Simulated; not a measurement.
# MnB₂: strain energy, fitted

MnB₂, P6/mmm, a = 2.970 Å, c = 2.878 Å. The structure is a COD entry; whether it is the stable form wasn't checked. The program: PBEsol, PAW, 420 eV, Γ-centred 18×18×14 mesh on 3 atoms, Gaussian smearing 0.10 eV; collinear spin, largest moment 1.6 μB. Series: equal strain along all axes, cell held, atoms fixed by symmetry; x is the strain in per cent. y is the free energy over the unstrained cell, V0 = 7.328 Å³/atom.

| x (%) | y (meV/atom) |
| --- | --- |
| -3.0 | 59.34 |
| -2.0 | 25.61 |
| -1.0 | ? |
| 0.0 | 0.00 |
| 1.0 | 5.85 |
| 2.0 | 22.68 |
| 3.0 | 49.39 |

Problem. Fit y = c2 x² + c3 x³ to the other rows, turn c2 into a modulus, and predict the missing energy.

Solution. Least squares on the rows shown. y = 6.0398 x² − 0.18417 x³. In eV per unit strain² c2 is 60.40; the stiffness is B for this strain (E = 9/2 B V0 ε², shape held): 2 × 60.40 × 160.2 / (9 × 7.328) = 293 GPa. At x = -1.0 the fit asked for gives 6.22 meV/atom. The run gave 6.22 meV/atom, the same to the digits shown.

Only parallel moments were tried here.

Time and hardware: 7 of the runs behind this (PBEsol single point; inputs of 3 atoms) took 11 to 42 s of wall time each (median 38 s), on one thread (processor not recorded). The program was a development build.
